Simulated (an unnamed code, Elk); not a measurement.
## Core-level binding energy of Si in BaSi$_{2}$

```yaml
crystal:
  lattice:
    - [4.04700, 0.00000, 0.00000]
    - [-2.02350, 3.50480, 0.00000]
    - [0.00000, 0.00000, 5.33000]
  atoms:
    - { symbol: Ba, position: [0.00000, 0.00000, 0.00000] }
    - { symbol: Si, position: [0.33333, 0.66667, 0.43200] }
    - { symbol: Si, position: [0.66667, 0.33333, 0.56800] }
```

The cell is entry 1527353 of the Crystallography Open Database, unrelaxed.

Level of theory: DFT with PBE, scalar-relativistic, in Elk 11.2.3 (with local patches); a Γ-centred 7×7×5 k mesh, Fermi–Dirac smearing of 0.082 eV, R·Kmax = 7, lmax = 8, sphere radii Ba 2.79, Si 2.19 bohr, no spin polarisation. all-electron APW+lo with Dirac cores.

Spin–orbit coupling is left out of the bands (the Dirac cores keep it), which matters for the heavy atoms. Elk's basis wasn't converged run by run.

Part or all of an electron is taken from a core state of atom 2 (Si) and put into the lowest empty bands, so the cell stays neutral. The hole repeats at 4.0 Å and is shared by both spins, which makes its energy higher than that of a spin-polarised hole, most of all for deep s shells.

| hole | ground-state level below the Fermi level (eV) | ΔE per electron (eV) | level below the new Fermi level (eV) | valence charge drawn into the sphere (e) |
| --- | --- | --- | --- | --- |
| 0.50 in 1s | 1780.41 | 1816.15 | 1851.80 | 0.515 |
| 1.00 in 1s | 1780.41 | 1851.56 | ? | ? |

Task: Give the missing entry: row "1.00 in 1s", column "level below the new Fermi level (eV)".

Result: 1921.94.

Task: What belongs in the row "1.00 in 1s", column "valence charge drawn into the sphere (e)"?

Result: 1.078.

Task: Which two entries should agree by Slater's transition-state argument, and do they?

Result: The level at half a hole and the energy of the whole hole: 1851.80 against 1851.56 eV, a difference of 0.24 eV. The whole hole costs 71.2 eV more than the depth of the ground-state level.

Task: What does the unnamed code give on PAW files with a hole dataset, in the same cell and mesh (cutoff 420 eV, files made under PBE, valence with spin)?

Result: 2s 142.38 eV, 2p 99.37 eV, 1s 1836.43 eV. For p, d and f shells these are weighted means of the spin–orbit lines, which lie above the line of higher j. The two programs treat the hole's spin and the core's relativity in different ways, so their absolute values needn't agree.

The p density of states in the atom's sphere (states/eV, from each run's Fermi level), which dipole absorption from the hole's shell reaches:

```
E (eV)  ground state  whole hole
  -1.0         0.164       0.069
  -0.5         0.127       0.083
   0.0         0.057       0.183
   0.5         0.062       0.132
   1.0         0.117       0.154
   1.5         0.125       0.210
   2.0         0.173       0.253
   2.5         0.187       0.265
   3.0         0.170       0.189
   3.5         0.186       0.165
   4.0         0.133       0.160
   4.5         0.137       0.172
   5.0         0.150       0.147
   5.5         0.157       0.139
   6.0         0.144       0.181
   6.5         0.123       0.197
   7.0         0.140       0.181
   7.5         0.175       0.176
   8.0         0.210       0.137
   8.5         0.242       0.081
   9.0         0.173       0.119
   9.5         0.112       0.140
```

Wall time of the runs with 3 atoms in the input: unnamed code (2 runs), 10 to 19 s each. They ran on one thread of Intel Xeon Platinum 8488C (Sapphire Rapids). The times give a sense of scale. The hosts were shared, and the unnamed code was a development build.
